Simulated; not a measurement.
# WN2: how the settings move a single-point run

Aim: see which settings change the result for WN2, by how much, and at what cost.

Method: reference: DFT, PBE, plane waves, PAW.

2 further runs of the same task are left out: 1 for a known fault of the program, 1 that didn't finish.

## (1) The starting structure

It takes space group R-3m (No. 166, trigonal). Conventional cell: a = 3.004 Å, b = 3.004 Å, c = 14.216 Å, α = 90.00°, β = 90.00°, γ = 120.00°. W (site symmetry -3m) has 6 N at 2.02 Å as nearest neighbours. Around N (site symmetry 3m) lie 3 W at 2.02 Å.

Coordinates:

```cif
data_structure
_symmetry_space_group_name_H-M 'R-3m:H'
_symmetry_Int_Tables_number 166
_cell_length_a 3.0043
_cell_length_b 3.0043
_cell_length_c 14.2161
_cell_angle_alpha 90.000
_cell_angle_beta 90.000
_cell_angle_gamma 120.000
_cell_volume 111.12
loop_
_atom_site_label
_atom_site_type_symbol
_atom_site_symmetry_multiplicity
_atom_site_Wyckoff_symbol
_atom_site_fract_x
_atom_site_fract_y
_atom_site_fract_z
_atom_site_occupancy
W1 W 3 a 0.00000 0.00000 0.00000 1
N1 N 6 c 0.33333 0.66667 0.92776 1
```

## (2) The reference run

Input file input.yaml:

```yaml
crystal:
  lattice:
    - [1.5021475237, 0.8672652772, 4.7386986436]
    - [-1.5021475237, 0.8672652772, 4.7386986436]
    - [0.0, -1.7345305544, 4.7386986436]
  atoms:
    - { symbol: W, position: [0.0, 0.0, 0.0] }
    - { symbol: "N", position: [0.2610900809, 0.2610900809, 0.2610900809] }
    - { symbol: "N", position: [0.7389099191, 0.7389099191, 0.7389099191] }
kpoints:
  mp_grid: { grid: [6, 6, 6] }
hamiltonian:
  xc: pbe
scf:
  occupations: { method: fixed }
  n_extra_bands: 4
output:
  forces: true
  stress: true
  eigenvalues: true
```

Launch:

```console
dft run input.yaml --threads 4 --pin off --max-ram 3686MiB --backend cpu --events-out ev --progress --plain --runs-dir out
```

Excerpt of the output:

```text
[...]
Basis set: ecut = 420 eV, 693 PW (Γ), FFT grids on a1−a3, a2−a3, a3, exchange–correlation on 48×48×72 points (8 copies of the dense FFT grid, shifted against one another)
[...]
k-points: 32 of 216
[...]
SCF iter   1: F=—  HF=-11152.362387 eV  |F-HF|=—  |Δ(HF+E_count)|=         —  Δρ=1.11e-2  dr2=6.23e-2  ethr=1.77e-3  ⟨swp⟩=4.8  Hψ=2478  notcnv=0  defer=60
preconditioner: auto → none  [insulator: Δε(μ)=0.401 eV  Ē_g=9.878 eV  n_scr=8 (ndim 8)  ℏωp=24.4 eV  f_vac=0.065  ε∞_Penn≈7.1]
SCF iter   2: F=—  HF=-11152.366319 eV  |F-HF|=—  |Δ(HF+E_count)|=   3.93e-3  Δρ=1.35e-2  dr2=9.32e-2  ethr=2.59e-4  ⟨swp⟩=2.8  Hψ=1069  notcnv=0  defer=62
[...]
SCF iter   6: F=—  HF=-11152.349872 eV  |F-HF|=—  |Δ(HF+E_count)|=   8.24e-6  Δρ=2.30e-5  dr2=1.04e-7  ethr=1.23e-8  ⟨swp⟩=2.1  Hψ=871  notcnv=0  defer=13
SCF iter   7: F=-11152.349872 eV  HF=-11152.349872 eV  |F-HF|=1.21e-8  |Δ(HF+E_count)|=   2.20e-8  Δρ=8.12e-6  dr2=1.74e-8  ethr=4.17e-10  ⟨swp⟩=8.8  Hψ=2766  notcnv=0
[...]
SCF converged after 7 iterations
Free energy (F): -11152.349872 eV
[...]
E sigma→0 (E₀):  -11152.349872 eV
Fermi energy:    11.279132 eV
[...]
  P = ⅓ Tr σ = 6.2336 GPa (62.336 kbar)
[...]
```

It took 0.51 s on 4 threads of Arm Neoverse V2, shared host; peak memory 0.36 GiB.

## (3) Changed: dr2_threshold 1.0e-12

Changes to input.yaml since step 2:

```diff
@@ -16,2 +16,4 @@
   n_extra_bands: 4
+  convergence: { dr2_threshold: 1.0e-12 }
+  max_iter: 56
 output:
```

Launch:

```console
dft run input.yaml --threads 4 --pin off --max-ram 3686MiB --backend cpu --events-out ev --progress --plain --runs-dir out
```

Output (excerpt; [...] marks lines left out):

```text
Warning: RAYON_NUM_THREADS=4 ignored (pool sized by the plan → 4); use --threads N
[...]
scf.n_extra_bands = 4 over 12 filled bands (N_el = 24.0): the run solves 16 bands
[...]
Pseudopotentials: kind: paw
Pseudopotential: W, paw, valence charge 14, recommended cutoff 420 eV (normal), W.paw
Pseudopotential: N, paw, valence charge 5, recommended cutoff 420 eV (normal), N.paw
Functional definition: PBE
[...]
Crystal: 3 atoms, lattice volume = 37.040 Å³
Basis set: ecut = 420 eV, 693 PW (Γ), FFT grids on a1−a3, a2−a3, a3, exchange–correlation on 48×48×72 points (8 copies of the dense FFT grid, shifted against one another)
Bands: 16, of which v1, the nominal top of the filled ones, is band 12 counted from 1 (11 counted from 0)
Symmetry: 12 space group operations
Space group: R-3m (ITA 166), of the structure as read, at distance tolerance 3.3e-5 Å
k-points: 32 of 216
[...]
SCF iter   1: F=—  HF=-11152.362387 eV  |F-HF|=—  |Δ(HF+E_count)|=         —  Δρ=1.11e-2  dr2=6.23e-2  ethr=1.77e-3  ⟨swp⟩=4.8  Hψ=2478  notcnv=0  defer=60
[...]
SCF iter  10: F=-11152.349872 eV  HF=-11152.349872 eV  |F-HF|=3.64e-12  |Δ(HF+E_count)|=  1.82e-12  Δρ=2.90e-8  dr2=2.40e-13  ethr=1.00e-12  ⟨swp⟩=8.0  Hψ=3223  notcnv=0
[...]
SCF converged after 10 iterations
Free energy (F): -11152.349872 eV
[...]
E sigma→0 (E₀):  -11152.349872 eV
Fermi energy:    11.279167 eV
[...]
--- Forces (eV/Å), atoms counted from 1 ---
  atom   1  W      0.00000000     0.00000000     0.00000000
  atom   2  N      0.00000000     0.00000000    -0.30845946
  atom   3  N      0.00000000    -0.00000000     0.30845946
[...]
--- Stress (GPa, compression-positive) ---
        6.195980       0.000000       0.000000
        0.000000       6.195980       0.000000
        0.000000       0.000000       6.310111
  P = ⅓ Tr σ = 6.2340 GPa (62.340 kbar)
--- Band table (eV; the first three rows and the last of 32) ---
  k-point 0: bands = ["-63.8340", "-28.0307", "-27.8331", "-27.8331", "-5.1512", "-1.2897", "4.9889", "5.3220", "5.3220", "11.0628", "11.1483", "11.1483", "11.5347", "11.5347", "14.8582", "19.0405"]
[...]
```

It took 0.58 s on 4 threads of Arm Neoverse V2, shared host; peak memory 0.36 GiB.

The changed convergence setting doesn't alter the result here (within 0.5 meV/atom). Cost: 10 SCF cycles against 7.

## (4) Changing settings: mixing.ndim 2

Changes to input.yaml since step 2:

```diff
@@ -16,2 +16,4 @@
   n_extra_bands: 4
+  mixing: { ndim: 2 }
+  max_iter: 76
 output:
```

Launch:

```console
dft run input.yaml --threads 4 --pin off --max-ram 3686MiB --backend cpu --events-out ev --progress --plain --runs-dir out
```

Output (excerpt; [...] marks lines left out):

```text
Warning: RAYON_NUM_THREADS=4 ignored (pool sized by the plan → 4); use --threads N
[...]
scf.n_extra_bands = 4 over 12 filled bands (N_el = 24.0): the run solves 16 bands
[...]
Pseudopotentials: kind: paw
Pseudopotential: W, paw, valence charge 14, recommended cutoff 420 eV (normal), W.paw
Pseudopotential: N, paw, valence charge 5, recommended cutoff 420 eV (normal), N.paw
Functional definition: PBE
[...]
Crystal: 3 atoms, lattice volume = 37.040 Å³
Basis set: ecut = 420 eV, 693 PW (Γ), FFT grids on a1−a3, a2−a3, a3, exchange–correlation on 48×48×72 points (8 copies of the dense FFT grid, shifted against one another)
Bands: 16, of which v1, the nominal top of the filled ones, is band 12 counted from 1 (11 counted from 0)
Symmetry: 12 space group operations
Space group: R-3m (ITA 166), of the structure as read, at distance tolerance 3.3e-5 Å
k-points: 32 of 216
[...]
SCF iter  14: F=-11152.349872 eV  HF=-11152.349872 eV  |F-HF|=5.62e-8  |Δ(HF+E_count)|=   1.29e-7  Δρ=7.91e-6  dr2=4.77e-8  ethr=4.17e-10  ⟨swp⟩=7.6  Hψ=2269  notcnv=0
[...]
SCF converged after 14 iterations
Free energy (F): -11152.349872 eV
[...]
E sigma→0 (E₀):  -11152.349872 eV
Fermi energy:    11.279314 eV
[...]
--- Forces (eV/Å), atoms counted from 1 ---
  atom   1  W     -0.00000000     0.00000000    -0.00000000
  atom   2  N      0.00000000     0.00000000    -0.30860571
  atom   3  N      0.00000000    -0.00000000     0.30860571
[...]
--- Stress (GPa, compression-positive) ---
        6.196451       0.000000       0.000000
        0.000000       6.196451       0.000000
        0.000000       0.000000       6.309628
  P = ⅓ Tr σ = 6.2342 GPa (62.342 kbar)
--- Band table (eV; the first three rows and the last of 32) ---
  k-point 0: bands = ["-63.8338", "-28.0305", "-27.8329", "-27.8329", "-5.1511", "-1.2895", "4.9890", "5.3222", "5.3222", "11.0629", "11.1485", "11.1485", "11.5348", "11.5348", "14.8583", "19.0408"]
[...]
```

Wall time 0.65 s (4 threads of Arm Neoverse V2, shared host); peak memory 0.36 GiB.

With the changed mixing the energy agrees within 0.5 meV/atom. Cost: 14 SCF cycles against 7.

## (5) Changed: occupations.method gaussian, occupations.width 0.5

Changes to input.yaml since step 2:

```diff
@@ -14,3 +14,3 @@
 scf:
-  occupations: { method: fixed }
+  occupations: { method: gaussian, width: 0.5 }
   n_extra_bands: 4
```

Launch:

```console
dft run input.yaml --threads 4 --pin off --max-ram 3686MiB --backend cpu --events-out ev --progress --plain --runs-dir out
```

Output (excerpt; [...] marks lines left out):

```text
Warning: RAYON_NUM_THREADS=4 ignored (pool sized by the plan → 4); use --threads N
[...]
scf.n_extra_bands = 4 over 12 filled bands (N_el = 24.0): the run solves 16 bands
[...]
Pseudopotentials: kind: paw
Pseudopotential: W, paw, valence charge 14, recommended cutoff 420 eV (normal), W.paw
Pseudopotential: N, paw, valence charge 5, recommended cutoff 420 eV (normal), N.paw
Functional definition: PBE
[...]
Crystal: 3 atoms, lattice volume = 37.040 Å³
Basis set: ecut = 420 eV, 693 PW (Γ), FFT grids on a1−a3, a2−a3, a3, exchange–correlation on 48×48×72 points (8 copies of the dense FFT grid, shifted against one another)
Bands: 16, of which v1, the nominal top of the filled ones, is band 12 counted from 1 (11 counted from 0)
Symmetry: 12 space group operations
Space group: R-3m (ITA 166), of the structure as read, at distance tolerance 3.3e-5 Å
k-points: 32 of 216
[...]
SCF iter   6: F=-11152.380448 eV  HF=-11152.380448 eV  |F-HF|=1.63e-9  |Δ(HF+E_count)|=   4.50e-7  Δρ=1.14e-5  dr2=2.65e-8  ethr=4.17e-10  ⟨swp⟩=5.8  Hψ=2980  notcnv=0
[...]
SCF converged after 6 iterations
Free energy (F): -11152.380448 eV
[...]
E sigma→0 (E₀):  -11152.347172 eV
Entropy (-TS):   -0.066551 eV (-22.184 meV/atom)
Fermi energy:    11.589847 eV
[...]
--- Forces (eV/Å), atoms counted from 1 ---
  atom   1  W      0.00000000     0.00000000     0.00000000
  atom   2  N      0.00000000     0.00000000    -0.30682847
  atom   3  N      0.00000000    -0.00000000     0.30682847
[...]
--- Stress (GPa, compression-positive) ---
        6.970630       0.000000       0.000000
        0.000000       6.970630       0.000000
        0.000000       0.000000       6.109070
  P = ⅓ Tr σ = 6.6834 GPa (66.834 kbar)
--- Band table (eV; the first three rows and the last of 32) ---
  k-point 0: bands = ["-63.7471", "-27.9486", "-27.7566", "-27.7566", "-5.1616", "-1.3115", "4.9846", "5.3354", "5.3354", "11.0320", "11.1259", "11.1259", "11.5852", "11.5852", "14.8855", "19.0282"]
[...]
```

Wall time 0.52 s (4 threads of Arm Neoverse V2, shared host); peak memory 0.36 GiB.

Changing the smearing moves the energy by +0.9 meV/atom (σ→0 values), and the pressure goes from 6.2 to 6.7 GPa and the gap on the mesh goes from 0.26 to 0.33 eV. Cost: 6 SCF cycles against 7.

## (6) Changed: symmetry.detect false

Changes to input.yaml since step 2:

```diff
@@ -9,2 +9,3 @@
     - { symbol: "N", position: [0.7389099191, 0.7389099191, 0.7389099191] }
+  symmetry: { detect: false }
 kpoints:
```

Launch:

```console
dft run input.yaml --threads 4 --pin off --max-ram 3686MiB --backend cpu --events-out ev --progress --plain --runs-dir out
```

Output (excerpt; [...] marks lines left out):

```text
Warning: RAYON_NUM_THREADS=4 ignored (pool sized by the plan → 4); use --threads N
[...]
scf.n_extra_bands = 4 over 12 filled bands (N_el = 24.0): the run solves 16 bands
[...]
Pseudopotentials: kind: paw
Pseudopotential: W, paw, valence charge 14, recommended cutoff 420 eV (normal), W.paw
Pseudopotential: N, paw, valence charge 5, recommended cutoff 420 eV (normal), N.paw
Functional definition: PBE
[...]
Crystal: 3 atoms, lattice volume = 37.040 Å³
Basis set: ecut = 420 eV, 693 PW (Γ), FFT grids on a1−a3, a2−a3, a3, exchange–correlation on 48×48×72 points (8 copies of the dense FFT grid, shifted against one another)
Bands: 16, of which v1, the nominal top of the filled ones, is band 12 counted from 1 (11 counted from 0)
Symmetry: 1 space group operations
k-points: 112 of 216 (time reversal used)
[...]
SCF iter   1: F=—  HF=-11152.362395 eV  |F-HF|=—  |Δ(HF+E_count)|=         —  Δρ=1.11e-2  dr2=6.23e-2  ethr=1.77e-3  ⟨swp⟩=4.9  Hψ=8661  notcnv=0  defer=211
[...]
SCF iter   9: F=-11152.349872 eV  HF=-11152.349872 eV  |F-HF|=1.12e-9  |Δ(HF+E_count)|=   8.68e-9  Δρ=1.99e-6  dr2=1.89e-9  ethr=4.17e-10  ⟨swp⟩=8.2  Hψ=8393  notcnv=0
[...]
SCF converged after 9 iterations
Free energy (F): -11152.349872 eV
[...]
E sigma→0 (E₀):  -11152.349872 eV
Fermi energy:    11.279165 eV
[...]
--- Forces (eV/Å), atoms counted from 1 ---
  atom   1  W      0.00000002    -0.00000003     0.00000889
  atom   2  N     -0.00000005     0.00000006    -0.30845129
  atom   3  N      0.00000004     0.00000001     0.30848207
[...]
--- Stress (GPa, compression-positive) ---
        6.195951       0.000000       0.000000
        0.000000       6.195951      -0.000000
        0.000000      -0.000000       6.310039
  P = ⅓ Tr σ = 6.2340 GPa (62.340 kbar)
--- Band table (eV; the first three rows and the last of 112) ---
  k-point 0: bands = ["-63.8340", "-28.0307", "-27.8331", "-27.8331", "-5.1512", "-1.2897", "4.9889", "5.3220", "5.3220", "11.0628", "11.1483", "11.1483", "11.5346", "11.5346", "14.8582", "19.0405"]
[...]
```

Run time: 1.8 s. Hardware: 4 threads of Arm Neoverse V2, shared host; peak memory 0.44 GiB.

The changed use of symmetry doesn't alter the result here (within 0.5 meV/atom). Cost: 9 SCF cycles against 7.

## (7) Changing settings: occupations.method gaussian, occupations.width 0.2

Changes to input.yaml since step 2:

```diff
@@ -14,3 +14,3 @@
 scf:
-  occupations: { method: fixed }
+  occupations: { method: gaussian, width: 0.2 }
   n_extra_bands: 4
```

Launch:

```console
dft run input.yaml --threads 4 --pin off --max-ram 3686MiB --backend cpu --events-out ev --progress --plain --runs-dir out
```

Output (excerpt; [...] marks lines left out):

```text
Warning: RAYON_NUM_THREADS=4 ignored (pool sized by the plan → 4); use --threads N
[...]
scf.n_extra_bands = 4 over 12 filled bands (N_el = 24.0): the run solves 16 bands
[...]
Pseudopotentials: kind: paw
Pseudopotential: W, paw, valence charge 14, recommended cutoff 420 eV (normal), W.paw
Pseudopotential: N, paw, valence charge 5, recommended cutoff 420 eV (normal), N.paw
Functional definition: PBE
[...]
Crystal: 3 atoms, lattice volume = 37.040 Å³
Basis set: ecut = 420 eV, 693 PW (Γ), FFT grids on a1−a3, a2−a3, a3, exchange–correlation on 48×48×72 points (8 copies of the dense FFT grid, shifted against one another)
Bands: 16, of which v1, the nominal top of the filled ones, is band 12 counted from 1 (11 counted from 0)
Symmetry: 12 space group operations
Space group: R-3m (ITA 166), of the structure as read, at distance tolerance 3.3e-5 Å
k-points: 32 of 216
[...]
SCF iter   7: F=-11152.353139 eV  HF=-11152.353139 eV  |F-HF|=3.92e-8  |Δ(HF+E_count)|=   1.04e-7  Δρ=1.28e-5  dr2=5.48e-8  ethr=4.17e-10  ⟨swp⟩=7.2  Hψ=2499  notcnv=0
[...]
SCF converged after 7 iterations
Free energy (F): -11152.353139 eV
[...]
E sigma→0 (E₀):  -11152.348003 eV
Entropy (-TS):   -0.010272 eV (-3.424 meV/atom)
Fermi energy:    11.441145 eV
[...]
--- Forces (eV/Å), atoms counted from 1 ---
  atom   1  W     -0.00000000     0.00000000    -0.00000000
  atom   2  N      0.00000000     0.00000000    -0.31165599
  atom   3  N      0.00000000    -0.00000000     0.31165599
[...]
--- Stress (GPa, compression-positive) ---
        6.422283       0.000000       0.000000
        0.000000       6.422283       0.000000
        0.000000       0.000000       6.248414
  P = ⅓ Tr σ = 6.3643 GPa (63.643 kbar)
--- Band table (eV; the first three rows and the last of 32) ---
  k-point 0: bands = ["-63.8051", "-28.0042", "-27.8073", "-27.8073", "-5.1545", "-1.2967", "4.9872", "5.3270", "5.3270", "11.0522", "11.1415", "11.1415", "11.5516", "11.5516", "14.8668", "19.0365"]
[...]
```

It took 0.53 s on 4 threads of Arm Neoverse V2, shared host; peak memory 0.37 GiB.

Changing the smearing moves the energy by +0.6 meV/atom (σ→0 values), and the gap on the mesh goes from 0.26 to 0.28 eV.

## (8) Variant: occupations.method cold, occupations.width 0.001

Changes to input.yaml since step 2:

```diff
@@ -14,3 +14,3 @@
 scf:
-  occupations: { method: fixed }
+  occupations: { method: cold, width: 0.001 }
   n_extra_bands: 4
```

Launch:

```console
dft run input.yaml --threads 4 --pin off --max-ram 3686MiB --backend cpu --events-out ev --progress --plain --runs-dir out
```

Output (excerpt; [...] marks lines left out):

```text
Warning: RAYON_NUM_THREADS=4 ignored (pool sized by the plan → 4); use --threads N
[...]
scf.n_extra_bands = 4 over 12 filled bands (N_el = 24.0): the run solves 16 bands
[...]
Pseudopotentials: kind: paw
Pseudopotential: W, paw, valence charge 14, recommended cutoff 420 eV (normal), W.paw
Pseudopotential: N, paw, valence charge 5, recommended cutoff 420 eV (normal), N.paw
Functional definition: PBE
[...]
Crystal: 3 atoms, lattice volume = 37.040 Å³
Basis set: ecut = 420 eV, 693 PW (Γ), FFT grids on a1−a3, a2−a3, a3, exchange–correlation on 48×48×72 points (8 copies of the dense FFT grid, shifted against one another)
Bands: 16, of which v1, the nominal top of the filled ones, is band 12 counted from 1 (11 counted from 0)
Symmetry: 12 space group operations
Space group: R-3m (ITA 166), of the structure as read, at distance tolerance 3.3e-5 Å
k-points: 32 of 216
[...]
Free energy (F): -11152.349872 eV
[...]
E sigma→0 (E₀):  -11152.349872 eV
Fermi energy:    11.407560 eV
Step filling:    the computed levels leave a gap of 0.2554 eV = 255.4 smearing widths at the electron count; against every level under it full and every level over it empty, smearing changes F+E_penalty+E_count by +0.00e0 meV and its σ→0 estimate by +0.00e0 meV
[...]
--- Forces (eV/Å), atoms counted from 1 ---
  atom   1  W      0.00000000    -0.00000000    -0.00000000
  atom   2  N      0.00000000     0.00000000    -0.30850739
  atom   3  N      0.00000000    -0.00000000     0.30850739
[...]
--- Stress (GPa, compression-positive) ---
        6.195591       0.000000       0.000000
        0.000000       6.195591       0.000000
        0.000000       0.000000       6.309756
  P = ⅓ Tr σ = 6.2336 GPa (62.336 kbar)
--- Band table (eV; the first three rows and the last of 32) ---
  k-point 0: bands = ["-63.8342", "-28.0309", "-27.8333", "-27.8333", "-5.1512", "-1.2897", "4.9889", "5.3220", "5.3220", "11.0627", "11.1483", "11.1483", "11.5346", "11.5346", "14.8581", "19.0405"]
[...]
```

It took 0.53 s on 4 threads of Arm Neoverse V2, shared host; peak memory 0.37 GiB.

The changed input (smearing) leaves the energy the same to the digits printed.

## (9) All runs together

| run | ending | energy change | pressure (GPa) | gap (eV) | force (eV/Å) | cycles | time |
| --- | --- | --- | --- | --- | --- | --- | --- |
| reference | converged | 0 | 6.2 | 0.26 | 0.31 | 7 | 0.51 s |
| 1: dr2_threshold 1.0e-12 | converged | 0.0 meV/atom | 6.2 | 0.26 | 0.31 | 10 | 0.58 s |
| 2: mixing.ndim 2 | converged | 0.0 meV/atom | 6.2 | 0.26 | 0.31 | 14 | 0.65 s |
| 3: occupations.method gaussian, occupations.width 0.5 | converged | +0.9 meV/atom (σ→0) | 6.7 | 0.33 | 0.31 | 6 | 0.52 s |
| 4: symmetry.detect false | converged | 0.0 meV/atom | 6.2 | 0.26 | 0.31 | 9 | 1.8 s |
| 5: occupations.method gaussian, occupations.width 0.2 | converged | +0.6 meV/atom (σ→0) | 6.4 | 0.28 | 0.31 | 7 | 0.53 s |
| 6: occupations.method cold, occupations.width 0.001 | converged | 0.0 meV/atom (σ→0) | 6.2 | 0.26 | 0.31 | 7 | 0.53 s |

Residual by cycle in the longest SCF loop of each run; runs are numbered as in the table. The quantity is the density residual dr2, in eV.

| cycle | reference | run 1 | run 2 | run 3 | run 4 | run 5 | run 6 |
| --- | --- | --- | --- | --- | --- | --- | --- |
| 1 | 0.0623 | 0.0623 | 0.0623 | 0.0309 | 0.0623 | 0.0553 | 0.0622 |
| 2 | 0.0932 | 0.0932 | 0.0106 | 0.0403 | 0.0934 | 0.125 | 0.0928 |
| 3 | 0.00175 | 0.00175 | 0.004 | 0.00533 | 0.00174 | 0.0101 | 0.00177 |
| 5 | 2.9e-6 | 2.9e-6 | 7.1e-4 | 1.5e-6 | 3.0e-6 | 7.1e-6 | 3.0e-6 |
| 6 | 1.0e-7 | 1.0e-7 | 1.6e-4 | 2.6e-8 | 9.6e-7 | 5.0e-7 | 1.1e-7 |
| 7 | 1.7e-8 | 1.8e-8 | 7.3e-5 | - | 1.1e-6 | 5.5e-8 | 1.9e-8 |
| 8 | - | 7.6e-10 | 3.7e-5 | - | 1.2e-7 | - | - |
| 9 | - | 2.6e-11 | 1.7e-5 | - | 1.9e-9 | - | - |
| 10 | - | 2.4e-13 | 2.1e-6 | - | - | - | - |
| 12 | - | - | 1.2e-6 | - | - | - | - |
| 13 | - | - | 1.4e-7 | - | - | - | - |
| 14 | - | - | 4.8e-8 | - | - | - | - |

**Reading.** The gap of the reference lacks spin-orbit coupling, though the cell holds W.
